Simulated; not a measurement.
**Which way does MgS + CdTe ⇌ MgTe + CdS run?**

Plane-wave DFT with scalar-relativistic PAW potentials, cutoff 420 eV, Γ-centred meshes chosen by cell and gap, Gaussian smearing with energies taken to zero width. Every cell was relaxed (cell and atoms) in a run of its own, within the symmetry of its start. Functional: PBE.

Total energies hold large constants for each element; a whole number of eV per atom of each element is taken off below, which cancels in a balanced reaction.

| compound | lowest structure computed | structures tried | V (Å³/atom) | gap on mesh (eV) | E (eV per formula unit, common shift removed) |
| --- | --- | --- | --- | --- | --- |
| MgS | Fm-3m | 3 | 17.88 | 2.76 | -2.7488 |
| CdTe | F-43m | 8 | 36.25 | 0.58 | -1.3394 |
| MgTe | P6_3mc | 5 | 34.49 | 2.37 | -1.5250 |
| CdS | P6_3mc | 8 | 26.05 | 1.11 | -1.8301 |

Work out the reaction energy at 0 K.

ΔE = E(MgTe) + E(CdS) − E(MgS) − E(CdTe) = 0.733 eV, or 71 kJ per mole of reaction (183 meV/atom). The left side is lower: Mg takes S and Cd takes Te. Pauling's electronegativities (Mg 1.31, Cd 1.69; S 2.58, Te 2.1) would pair Mg with S, the most ionic bond; the result follows that. All four are computed as solids; where they are solids at ordinary conditions entropy changes little. A lower structure that wasn't tried would shift the value, and mixed crystals may lie lower than either side.

Spin-orbit coupling is left out, which matters for the bands of heavy elements.

Cost: 4 timed runs behind this (PBE cell relaxation; inputs of 2 to 4 atoms) needed 1.4 to 67 s of wall time each, on 1 to 4 threads of various Arm Neoverse and Intel Xeon processors. Launch command of the longest: `dft run input.yaml --threads 1 --pin off --max-ram 2560MiB --backend cpu --events-out ev --progress --plain --runs-dir out`. The hosts were shared, and the program was a development build.
